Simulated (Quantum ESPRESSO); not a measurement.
## HfBe2 under changes of volume

One of the cells (13.072 Å³/atom); the others are scaled copies at fixed shape and fractional positions:

```
Hf Be
1.0
     3.77950    0.00000    0.00000
    -1.88975    3.27314    0.00000
     0.00000    0.00000    3.16996
Hf Be
1 2
Direct
  0.00000 0.00000 0.00000
  0.66667 0.33333 0.50000
  0.33333 0.66667 0.50000
```

The cell comes from a database or a generator and needn't be the stable form of this composition.

```yaml
Program: Quantum ESPRESSO 7.5
Functional: r2SCAN
Potentials_or_basis: SG15 PBE 1.2
Cutoff: 952 eV
Density_cutoff: 3810 eV
k_mesh: 5 × 5 × 5
Occupations: fermi-dirac, width 0.05 eV
Spin: no spin polarisation
```

```tsv
volume (Å³/atom)	energy over the lowest point (meV/atom)	pressure (GPa)
12.287	5.31	4.6
12.549	0.23	1.5
12.810	0.00	-1.3
13.072	4.18	-3.9
13.333	12.36	-6.2
13.595	?	?
13.856	39.32	-10.2
```

**Question.** What does the run at 13.595 Å³/atom give?

**Answer.** Energy over the lowest point 24.19 meV/atom; pressure -8.3 GPa.

Worked out: A Birch-Murnaghan fit of order 3 (a polynomial in V^(-2/3)) to the other rows has its minimum at 12.69 Å³/atom with B0 = V·E''(V) = 137 GPa and B' = 3.6 at fixed shape and positions, which overstates the stiffness. It gives 24.21 meV/atom at 13.595 Å³/atom, against the run's 24.19, and -dE/dV = -8.3 GPa, against -8.3.

Energies are extrapolated to zero smearing.

Caveats: all runs use coarse meshes; the potentials were made for another functional, which shifts forces and pressure.

Timing: 7 timed runs behind this (r2SCAN single point; inputs of 3 atoms) took 78 s to 1.9 min of wall time each (median 84 s), on 4 MPI ranks of AMD EPYC 7R43 (Zen 3). Launch command: `OMP_NUM_THREADS=1 mpirun -n 4 pw.x -nk 2 -in pw.in > pw.out`. The hosts were shared with other jobs.
